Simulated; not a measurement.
**MnF2: relaxation of cell and atoms with PBEsol**

Crystal: MnF2.

```
Mn F
1.0
     4.87380    0.00000    0.00000
     0.00000    4.87380    0.00000
     0.00000    0.00000    3.31070
Mn F
2 4
Cartesian
  2.4369 2.4369 1.6554
  0.0000 0.0000 0.0000
  3.9249 0.9489 1.6554
  3.3858 3.3858 0.0000
  0.9489 3.9249 1.6554
  1.4880 1.4880 0.0000
```

```yaml
Program: an electronic-structure code
Task: relaxation of cell and atoms
Functional: PBEsol
Potentials_or_basis: built-in PAW
Cutoff: "420 eV (not typed: the program's choice for these potentials)"
k_mesh: 6 × 6 × 8
Occupations: fermi-dirac, width 0.05 eV
Spin: collinear spin, ferromagnetic start
Starting_moments: "[4.0, 4.0, 0.0, 0.0, 0.0, 0.0] μB"
Target_pressure: 30 GPa
Target_pressure_GPa: 30
```

```
Relaxed volume                                         : 10.62 Å³/atom
Relaxed cell                                           : a = 4.435 Å, b = 4.435 Å, c = 3.240 Å, α = 90.00°, β = 90.00°, γ = 90.00°
Space group after relaxing (to 0.05 Å)                 : P4_2/mnm (No. 136)
Energy change on relaxing (the enthalpy is what falls) : +187.1 meV/atom
Ionic steps                                            : 10
Pressure after relaxing                                : 30.0 GPa
Band gap on the k mesh                                 : 0.41 eV, direct
Net moment                                             : 10.00 μB per cell
Absolute moment                                        : 10.00 μB per cell
Site moments                                           : Mn +3.95; F +0.13 μB
```

Step by step:
```
step  energy change (eV)  largest force (eV/Å)  volume (Å³)
   1              0.0000                0.0052        78.64
   2              0.4389                0.1066        68.42
   3              1.2729                0.0032        62.93
   4              1.1748                0.0769        63.36
   5              1.0570                0.0901        63.96
   6              1.0600                0.0026        63.94
   7              1.0808                0.0014        63.94
   8              1.1247                0.0020        63.69
   9              1.1214                0.0001        63.71
  10              1.1225                0.0000        63.71
```

Final structure:
```yaml
crystal:
  lattice:
    - [4.43468, 0.00000, 0.00000]
    - [0.00000, 4.43468, 0.00000]
    - [0.00000, 0.00000, 3.23967]
  atoms:
    - { symbol: Mn, position: [0.50000, 0.50000, 0.50000] }
    - { symbol: Mn, position: [0.00000, 0.00000, 0.00000] }
    - { symbol: F, position: [0.80785, 0.19215, 0.50000] }
    - { symbol: F, position: [0.69215, 0.69215, 0.00000] }
    - { symbol: F, position: [0.19215, 0.80785, 0.50000] }
    - { symbol: F, position: [0.30785, 0.30785, 0.00000] }
```

Levels at points of the mesh, in eV from the valence-band top:
Spin up:
| k point | band 31 | band 32 | band 33 | band 34 | band 35 | band 36 | band 37 | band 38 |
| --- | --- | --- | --- | --- | --- | --- | --- | --- |
| (0.00, 0.00, 0.00) | -2.15 | -0.88 | -0.88 | 0.00 | 0.57 | 5.59 | 5.59 | 8.25 |
| (0.00, 0.00, -0.50) | -1.93 | -1.93 | -1.20 | -1.20 | 5.26 | 5.26 | 8.66 | 8.66 |
| (0.00, -0.50, 0.00) | -1.10 | -1.10 | -0.95 | -0.95 | 3.16 | 3.16 | 7.24 | 7.24 |
| (0.00, -0.50, -0.50) | -2.25 | -2.25 | -0.49 | -0.49 | 6.11 | 6.11 | 6.97 | 6.97 |
| (-0.50, -0.50, 0.00) | -1.31 | -1.31 | -0.89 | -0.89 | 4.81 | 4.81 | 5.37 | 5.37 |
| (-0.50, -0.50, -0.50) | -1.97 | -1.97 | -1.00 | -1.00 | 6.85 | 6.85 | 7.49 | 7.49 |
Spin down:
| k point | band 21 | band 22 | band 23 | band 24 | band 25 | band 26 | band 27 | band 28 |
| --- | --- | --- | --- | --- | --- | --- | --- | --- |
| (0.00, 0.00, 0.00) | -6.96 | -6.41 | -6.41 | -6.21 | 0.41 | 0.73 | 1.19 | 1.19 |
| (0.00, 0.00, -0.50) | -7.44 | -7.44 | -7.04 | -7.04 | 1.09 | 1.09 | 1.25 | 1.25 |
| (0.00, -0.50, 0.00) | -7.57 | -7.57 | -6.62 | -6.62 | 0.94 | 0.94 | 1.39 | 1.39 |
| (0.00, -0.50, -0.50) | -7.18 | -7.18 | -6.80 | -6.80 | 0.74 | 0.74 | 1.25 | 1.25 |
| (-0.50, -0.50, 0.00) | -6.98 | -6.98 | -6.88 | -6.88 | 0.80 | 0.80 | 1.22 | 1.22 |
| (-0.50, -0.50, -0.50) | -6.79 | -6.79 | -6.60 | -6.60 | 1.16 | 1.16 | 1.24 | 1.24 |

It took 88 s on 2 threads of Intel(R) Xeon(R) Platinum 8259CL CPU @ 2.50GHz (Skylake/Cascade Lake), on a shared host, peak memory 0.6 GiB.

Caveat: the volume moved by over 15 %; the magnetic or orbital state may not be the lowest; the plane-wave basis is chosen anew once the cell has moved, so the energies of steps on either side of that aren't comparable; the pressure holds a Pulay correction of +0.8 GPa for the finite cutoff; only a ferromagnetic start was run, and an antiferromagnetic order may lie lower in energy; the PAW data sets come from PBE, with cores solved anew for the run's functional, which leaves a small shift of forces and pressure. A k mesh can miss the band edges.
